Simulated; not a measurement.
InGaAs2: how the axes shrink under pressure

InGaAs2, P-4m2, a = 4.209 Å, c = 6.000 Å. The structure is a Materials Project entry; whether it is the stable form wasn't checked. The program: PBE, PAW, 420 eV, Γ-centred 10×10×8 mesh on 4 atoms, Gaussian smearing 0.10 eV; no spin polarisation. Cell and atoms are relaxed at each pressure, and no other structure is tried, so the rows at high pressure may lie past a change of phase. y = 100 ln(c/c0) with c0 = 5.9997 Å, so nearly a change in per cent. The pressures are the targets, met within 0.03 GPa.

| P (GPa) | y | 100 ln(a/a0) |
| --- | --- | --- |
| -2.0 | ? | ? |
| 0.0 | 0.00 | 0.00 |
| 2.0 | -1.12 | -1.16 |
| 5.0 | -2.50 | -2.64 |
| 10.0 | -4.33 | -4.63 |
| 20.0 | -6.98 | -7.62 |
| 40.0 | -10.06 | -11.97 |

Fit y = c1 P + c2 P² to the other rows, give the linear compressibility along c, and predict the missing y.

Least squares on the rows shown. y = −0.4743 P + 0.005602 P². The linear compressibility along c is −c1/100 = 4.74 per TPa, against 4.94 along a from the same fit to the last column (its missing entry is 1.41): the crystal is about as stiff along both at low pressure. The runs next to zero pressure give 6.03 and 6.43, so a parabola over the whole range misstates the start. With a term in P³ added, the coefficient of P becomes -0.5564, 17 % more, which shows how far this figure hangs on the form. At P = -2.0 the fit asked for gives 0.97. The run gave 1.29, so the fit is 0.32 too low, within twice the rms miss on the fitted rows (0.20).

The mesh isn't the same in all rows (10×10×8, 12×12×8).

Cost: 10 of the runs behind this (inputs of 4 atoms) took 64 s to 4.3 min of wall time each (median 2.9 min), on one thread of Arm Neoverse V1 or Intel Xeon 6975P-C (Granite Rapids). For example: PBE cell relaxation, 80 s. Launch command: `dft run input.yaml --threads 1 --pin off --max-ram 2560MiB --backend cpu --events-out ev --progress --plain --runs-dir out`. The hosts were shared, so the times are rough. The program was a development build.
